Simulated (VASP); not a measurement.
# TiO (P-62m) in VASP: a series of runs

Runs on TiO. Level: PBE. Tasks: single point.

Everything below comes from runs of VASP 6.6.1. Logs are shortened: lines on timing, memory, paths and dates and some standing lists are left out, and cuts for length are marked.

**1. The crystal as given**

It takes space group P-62m (No. 189, hexagonal). Conventional cell: a = 4.989 Å, b = 4.989 Å, c = 2.873 Å, α = 90.00°, β = 90.00°, γ = 120.00°. Ti (site symmetry -62m) has 3 O at 1.97 Å as nearest neighbours. Ti (site symmetry -6) is surrounded by 6 O at 2.10 Å. Around O (site symmetry m2m) lie 5 Ti at 1.97 to 2.10 Å.

The cell comes from a database or a generator and needn't be the stable form of this composition.

**2. Single point, PBE**

INCAR

```
ADDGRID = F
ALGO = Normal
EDIFF = 1E-4
ENCUT = 450
GGA = PE
ISIF = 2
ISMEAR = 0
LASPH = T
LCHARG = F
LREAL = F
LWAVE = F
NELM = 100
PREC = Accurate
SIGMA = 0.05
```

KPOINTS

```
k-points
0
Gamma
  3 3 4
```

POSCAR

```
TiO
1.0
    4.9890877720      0.0000000000      0.0000000000
   -2.4945438860      4.3206767523      0.0000000000
    0.0000000000      0.0000000000      2.8733134400
Ti O
3 3
Direct
    0.0000000000      0.0000000000      0.0000000000
    0.3333333333      0.6666666667      0.5000000000
    0.6666666667      0.3333333333      0.5000000000
    0.0000000000      0.3944407600      0.0000000000
    0.3944407600      0.0000000000      0.0000000000
    0.6055592400      0.6055592400      0.0000000000
```

Potentials or basis: VASP PAW PBE potentials, release 64 (Ti_sv, O).

Launch:

```
$ cat potpaw_PBE.64/Ti_sv/POTCAR potpaw_PBE.64/O/POTCAR > POTCAR
$ mpirun -np 1 vasp_std > vasp.out
```

OUTCAR:

```text
EDIFF = 1E-4
   ENCUT = 450
   GGA = PE
   ISIF = 2
   ISMEAR = 0
   LASPH = T
   LREAL = F
   NELM = 100
   PREC = Accurate

 Found      9 irreducible k-points:

 Following reciprocal coordinates:
            Coordinates               Weight
  0.000000  0.000000  0.000000      1.000000
  0.333333  0.000000  0.000000      6.000000
  0.333333  0.333333  0.000000      2.000000
  0.000000  0.000000  0.250000      2.000000
  0.333333  0.000000  0.250000     12.000000
  0.333333  0.333333  0.250000      4.000000
   k-points           NKPTS =      9   k-points in BZ     NKDIM =      9   number of bands    NBANDS=     32
   number of dos      NEDOS =    301   number of ions     NIONS =      6
   total plane-waves  NPLWV =  25920
   dimension x,y,z NGX =    36 NGY =   36 NGZ =   20
   dimension x,y,z NGXF=    72 NGYF=   72 NGZF=   40
   ions per type =               3   3
   NGX,Y,Z   is equivalent  to a cutoff of  12.00, 12.00, 11.57 a.u.
   NGXF,Y,Z  is equivalent  to a cutoff of  23.99, 23.99, 23.14 a.u.
 SYSTEM =  unknown system
   PREC   = accura    normal or accurate (medium, high low for compatibility)
   ISTART =      0    job   : 0-new  1-cont  2-samecut
   ICHARG =      2    charge: 1-file 2-atom 10-const
   ISPIN  =      1    spin polarized calculation?
   LNONCOLLINEAR =      F non collinear calculations
   LSORBIT =      F    spin-orbit coupling
   LASPH  =      T    aspherical Exc in radial PAW
   ENCUT  =  450.0 eV  33.07 Ry    5.75 a.u.   8.63  8.63  4.97*2*pi/ulx,y,z
   NELM   =    100;   NELMIN=  2; NELMDL= -5     # of ELM steps
   EDIFF  = 0.1E-03   stopping-criterion for ELM
   LREAL  =      F    real-space projection
   EDIFFG = 0.1E-02   stopping-criterion for IOM
   NSW    =      0    number of steps for IOM
   IBRION =     -1    ionic relax: 0-MD 1-quasi-New 2-CG
   NFREE  =      0    steps in history (QN), initial steepest desc. (CG)
   ISIF   =      2    stress and relaxation
   ISYM   =      2    0-nonsym 1-usesym 2-fastsym
   POTIM  = 0.5000    time-step for ionic-motion
   TEBEG  =    0.0;   TEEND  =   0.0 temperature during run
   PSTRESS=    0.0 pullay stress
   NELECT =      54.0000    total number of electrons
   NUPDOWN=      -1.0000    fix difference up-down
   EMIN   =  10.00;   EMAX   =-10.00  energy-range for DOS
   EFERMI =   0.00;   METHOD = LEGACY
   ISMEAR =     0;   SIGMA  =   0.05  broadening in eV -4-tet -1-fermi 0-gaus
   EFERMI_NEDOS =   21; number of points for ismear=-14 and -15
   IALGO  =     38    algorithm
   IMIX   =      4    mixing-type and parameters
     AMIX     =   0.40;   BMIX     =  1.00
     AMIX_MAG =   1.60;   BMIX_MAG =  1.00
  volume/ion in A,a.u.               =      10.32        69.66
  Fermi-wavevector in a.u.,A,eV,Ry     =   1.563942  2.955423 33.278709  2.445916
  Thomas-Fermi vector in A             =   2.666639
   LORBIT       =      0    0 simple, 1 ext, 2 COOP (PROOUT), +10 PAW based schemes
   GGA     = PE    functional components
   LHFCALC =     F    Hartree Fock is set to
   AEXX    =    0.0000 exact exchange contribution
   IVDW    =     0    specifies the selected vdW correction
   LEPSILON=     F    determine dielectric tensor
   LRPA    =     F    only Hartree local field effects (RPA)
 non-spin polarized calculation
 Gauss-broadening in eV      SIGMA  =   0.05
  energy-cutoff  :      450.00
  volume of cell :       61.94
 maximum number of plane-waves:      1366
 NGX is ok and might be reduce to    36
   NGX = 17   NGY = 17   NGZ =  9

 number of electron      54.0000021 magnetization

 Free energy of the ion-electron system (eV)
  ---------------------------------------------------
  ext. energy  EPLUGINS =         0.00000000
  ---------------------------------------------------
  free energy    TOTEN  =       -53.79598466 eV

  energy without entropy =      -53.79598466  energy(sigma->0) =      -53.79598466

 E-fermi :  10.7001     XC(G=0): -12.4680

 val. band max:       10.4576047000   @ k =   0.3333   0.0000   0.5000
 cond. band min:      10.9412138734   @ k =   0.3333   0.0000   0.0000
 fundamental gap:      0.4836091735
 Fermi energy:        10.7000935712

 k-point     1 :       0.0000    0.0000    0.0000
  band No.  band energies     occupation
      1     -47.6227      2.00000
      2     -47.5438      2.00000
      3     -47.0781      2.00000
      4     -24.0813      2.00000
      5     -24.0813      2.00000
      6     -23.7897      2.00000
[... 24 lines left out ...]
     31      11.4655      0.00000
     32      11.4660      0.00000

 k-point     2 :       0.3333    0.0000    0.0000
  band No.  band energies     occupation
      1     -47.6055      2.00000
      2     -47.5603      2.00000
      3     -47.0793      2.00000
      4     -24.1349      2.00000
      5     -24.0382      2.00000
      6     -23.7851      2.00000
[... 24 lines left out ...]
     31      11.7087      0.00000
     32      11.8074      0.00000

 k-point     3 :       0.3333    0.3333    0.0000
  band No.  band energies     occupation
      1     -47.5826      2.00000
      2     -47.5826      2.00000
      3     -47.0799      2.00000
      4     -24.1114      2.00000
      5     -23.9533      2.00000
      6     -23.9533      2.00000
[... 24 lines left out ...]
     31      11.7245      0.00000
     32      12.2454      0.00000

 k-point     4 :       0.0000    0.0000    0.2500
  band No.  band energies     occupation
      1     -47.5935      2.00000
      2     -47.5178      2.00000
      3     -47.0566      2.00000
      4     -24.0817      2.00000
      5     -24.0110      2.00000
      6     -24.0110      2.00000
[... 24 lines left out ...]
     31      11.6846      0.00000
     32      11.6846      0.00000

 k-point     5 :       0.3333    0.0000    0.2500
  band No.  band energies     occupation
      1     -47.5772      2.00000
      2     -47.5337      2.00000
      3     -47.0572      2.00000
      4     -24.0727      2.00000
      5     -24.0484      2.00000
      6     -23.9887      2.00000
[... 24 lines left out ...]
     31      11.9981      0.00000
     32      12.1082      0.00000

 k-point     6 :       0.3333    0.3333    0.2500
  band No.  band energies     occupation
      1     -47.5553      2.00000
      2     -47.5553      2.00000
      3     -47.0574      2.00000
      4     -24.0482      2.00000
      5     -24.0331      2.00000
      6     -24.0331      2.00000
[... 24 lines left out ...]
     31      11.8363      0.00000
     32      12.2145      0.00000

 [... further k-points ...]

------------------------ aborting loop because EDIFF is reached ----------------------------------------

  FORCE on cell =-STRESS in cart. coord.  units (eV):
  Direction    XX          YY          ZZ          XY          YZ          ZX
  --------------------------------------------------------------------------------------
  -------------------------------------------------------------------------------------
  Total        0.4931789      0.4931789      0.3835937      0.0000000      0.0000000      0.0000000
  in kB       12.7573102     12.7573102      9.9226154      0.0000000      0.0000000      0.0000000
  external PRESSURE =      11.8124120 kB  Pullay stress =       0.0000000 kB

 VOLUME and BASIS-vectors are now :
 -----------------------------------------------------------------------------
  energy-cutoff  :      450.00
  volume of cell :       61.94
      direct lattice vectors                 reciprocal lattice vectors
     4.989087772  0.000000000  0.000000000     0.200437444  0.115722612  0.000000000
    -2.494543886  4.320676752  0.000000000     0.000000000  0.231445224  0.000000000
     0.000000000  0.000000000  2.873313440     0.000000000  0.000000000  0.348030252

 POSITION                                       TOTAL-FORCE (eV/Angst)
 -----------------------------------------------------------------------------------
      0.00000      0.00000      0.00000         0.000000      0.000000      0.000000
     -0.00000      2.88045      1.43666         0.000000      0.000000      0.000000
      2.49454      1.44023      1.43666         0.000000      0.000000      0.000000
     -0.98395      1.70425      0.00000        -0.007907      0.013696      0.000000
      1.96790      0.00000      0.00000         0.015815      0.000000     -0.000000
      1.51059      2.61643      0.00000        -0.007907     -0.013696     -0.000000
 -----------------------------------------------------------------------------------
    total drift:                                0.000000      0.000000     -0.000002

  FREE ENERGIE OF THE ION-ELECTRON SYSTEM (eV)
  ---------------------------------------------------
  free  energy   TOTEN  =       -53.7959846621 eV

  energy  without entropy=      -53.7959846621  energy(sigma->0) =      -53.79598466
```

Wall time 9.2 s (1 thread of Intel Xeon Platinum 8488C (Sapphire Rapids), shared host); peak memory 0.16 GiB.

The run converged, but some of its settings lie outside the range that counts as converged, so its numbers aren't taken as properties of the crystal.

What came out:

- Free energy: -53.7960 eV
- Largest force: 0.016 eV/Å
- Band gap on the k mesh: none (metal or under the smearing width)

Caveat: the k mesh is coarse (spacing up to 0.55 Å⁻¹), so the values aren't converged; the cutoff is under 1.25 times the usual one of these potentials, so pressure, stress and relaxed cells hold a basis-set (Pulay) error; semilocal functionals often make such compounds metallic where correlation or magnetic order opens a gap, which also shifts bond lengths.

**3. Single point, PBE**

INCAR is that of step 2.

KPOINTS is that of step 2.

POSCAR

```
TiO
1.0
    4.9890877720      0.0000000000      0.0000000000
   -2.4945438860      4.3206767523      0.0000000000
    0.0000000000      0.0000000000      2.8733134400
Ti O
3 3
Direct
    0.0160160000      0.0072290000     -0.0050380000
    0.3235960000      0.6568090000      0.4991360000
    0.6571210000      0.3260330000      0.4740560000
   -0.0081450000      0.3758410000      0.0271620000
    0.3870990000     -0.0125600000      0.0093680000
    0.6028860000      0.6045570000      0.0196310000
```

Potentials or basis: VASP PAW PBE potentials, release 64 (Ti_sv, O).

Launch:

```
$ cat potpaw_PBE.64/Ti_sv/POTCAR potpaw_PBE.64/O/POTCAR > POTCAR
$ mpirun -np 1 vasp_std > vasp.out
```

It took 18 s on 1 thread of Intel Xeon Platinum 8488C (Sapphire Rapids), shared host; peak memory 0.17 GiB.

The run converged, but some of its settings lie outside the range that counts as converged, so its numbers aren't taken as properties of the crystal.

What came out:

- Free energy: -53.4928 eV
- Largest force: 2.124 eV/Å
- Band gap on the k mesh: none (metal or under the smearing width)

Caveat: the k mesh is coarse (spacing up to 0.55 Å⁻¹), so the values aren't converged; the cutoff is under 1.25 times the usual one of these potentials, so pressure, stress and relaxed cells hold a basis-set (Pulay) error; semilocal functionals often make such compounds metallic where correlation or magnetic order opens a gap, which also shifts bond lengths.

**4. Single point, PBE**

Edit INCAR of step 3 so:

```diff
@@ -2,3 +2,3 @@
 ALGO = Normal
-EDIFF = 1E-4
+EDIFF = 1E-5
 ENCUT = 450
```

KPOINTS is that of step 3.

POSCAR

```
TiO
1.0
    4.9890877720      0.0000000000      0.0000000000
   -2.4945438860      4.3206767523      0.0000000000
    0.0000000000      0.0000000000      2.8733134400
Ti O
3 3
Direct
    0.0000000000      0.0000000000      0.0000000000
    0.3333333333      0.6666666667      0.5000000000
    0.6666666667      0.3333333333      0.5000000000
    0.0000000000      0.3944407600      0.0000000000
    0.3944407600      0.0000000000      0.0000000000
    0.6055592400      0.6055592400      0.0000000000
```

Launch:

```
$ cat potpaw_PBE.64/Ti_sv/POTCAR potpaw_PBE.64/O/POTCAR > POTCAR
$ mpirun -np 1 vasp_std > vasp.out
```

Wall time 9.9 s (1 thread of Intel Xeon Platinum 8488C (Sapphire Rapids), shared host); peak memory 0.16 GiB.

The run converged, but some of its settings lie outside the range that counts as converged, so its numbers aren't taken as properties of the crystal.

What came out:

```
Free energy            : -53.7960 eV
Largest force          : 0.014 eV/Å
Band gap on the k mesh : none (metal or under the smearing width)
```

Caveat: the k mesh is coarse (spacing up to 0.55 Å⁻¹), so the values aren't converged; the cutoff is under 1.25 times the usual one of these potentials, so pressure, stress and relaxed cells hold a basis-set (Pulay) error; semilocal functionals often make such compounds metallic where correlation or magnetic order opens a gap, which also shifts bond lengths.

**5. Single point, PBE**

INCAR is that of step 4.

KPOINTS is that of step 4.

POSCAR

```
TiO
1.0
    4.9890877720      0.0000000000      0.0000000000
   -2.4945438860      4.3206767523      0.0000000000
    0.0000000000      0.0000000000      2.8733134400
Ti O
3 3
Direct
    0.0160160000      0.0072290000     -0.0050380000
    0.3235960000      0.6568090000      0.4991360000
    0.6571210000      0.3260330000      0.4740560000
   -0.0081450000      0.3758410000      0.0271620000
    0.3870990000     -0.0125600000      0.0093680000
    0.6028860000      0.6045570000      0.0196310000
```

Launch:

```
$ cat potpaw_PBE.64/Ti_sv/POTCAR potpaw_PBE.64/O/POTCAR > POTCAR
$ mpirun -np 1 vasp_std > vasp.out
```

It took 19 s on 1 thread of Intel Xeon Platinum 8488C (Sapphire Rapids), shared host; peak memory 0.17 GiB.

These settings aren't checked as converged: the numbers below hold their error.

Results:

| Property | Result |
| --- | --- |
| Free energy | -53.4928 eV |
| Largest force | 2.124 eV/Å |
| Band gap on the k mesh | none (metal or under the smearing width) |

Caveat: the k mesh is coarse (spacing up to 0.55 Å⁻¹), so the values aren't converged; the cutoff is under 1.25 times the usual one of these potentials, so pressure, stress and relaxed cells hold a basis-set (Pulay) error; semilocal functionals often make such compounds metallic where correlation or magnetic order opens a gap, which also shifts bond lengths.
